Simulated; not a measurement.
# Na₃Cl under strains and displacements

Computed with DFT PBE, scalar-relativistic, plane waves, PAW.

Settings: cutoff 420 eV, Γ-centred mesh 10×10×4 on the computed 4-atom cell, Gaussian smearing of 0.10 eV; no spin polarisation.

Reference cell:

```
CELL_PARAMETERS angstrom
3.48642 0.00000 0.00000
0.00000 3.48642 0.00000
0.00000 0.00000 9.48697
ATOMIC_POSITIONS crystal
Na 0.00000 0.00000 0.50000
Na 0.50000 0.50000 0.82567
Na 0.50000 0.50000 0.17433
Cl 0.00000 0.00000 0.00000
```

Each variant moves atoms of this cell by the vectors given, if any (Å), and then applies a symmetric strain (tensor components, Cartesian axes). The reference cell isn't relaxed at this level. Energies are per atom at zero smearing, counted from the lowest variant. Pressure is positive in compression.

1. strain (xx yy zz yz xz xy, %) 5.37 1.10 3.09 0.96 0.61 -3.00; moves: Na1 (0.043, -0.119, -0.163); Na2 (-0.134, 0.201, 0.200); Na3 (-0.167, -0.107, 0.009); Cl4 (0.258, 0.024, -0.046)
2. strain (xx yy zz yz xz xy, %) 1.29 0.60 1.40 -0.41 0.24 0.04; moves: Na1 (0.010, -0.020, 0.005); Na2 (0.029, 0.006, -0.016); Na3 (-0.006, 0.005, -0.011); Cl4 (-0.034, 0.009, 0.022)
3. strain (xx yy zz yz xz xy, %) 0.43 0.43 -4.59 -4.00 4.00 1.73; moves: Na1 (0.025, -0.025, -0.059); Na2 (-0.059, 0.059, 0.025); Na3 (0.011, -0.011, 0.007); Cl4 (0.024, -0.024, 0.027)

```csv
variant,ΔE (meV/atom),P (GPa),largest force (eV/Å),gap on mesh (eV),space group
1,30.9,0.53,0.56,0,P1
2,0.0,0.19,0.07,0,P1
3,?,?,?,?,?
```

Give the withheld rows.

```json
{"variant": "3", "ΔE (meV/atom)": "27.5", "P (GPa)": "1.73", "largest force (eV/Å)": "0.42", "gap on mesh (eV)": "0", "space group": "Cm"}
```

Spin polarisation was left out, and a magnetic state may lie lower.

Timing: 3 timed runs behind this (PBE single point; inputs of 4 atoms) took 11 to 24 s of wall time each, on one thread (processor not recorded). Launch command: `dft run input.yaml --threads 1 --pin off --max-ram 1331MiB --backend cpu --events-out ev --progress --plain --runs-dir out`. The program was a development build.
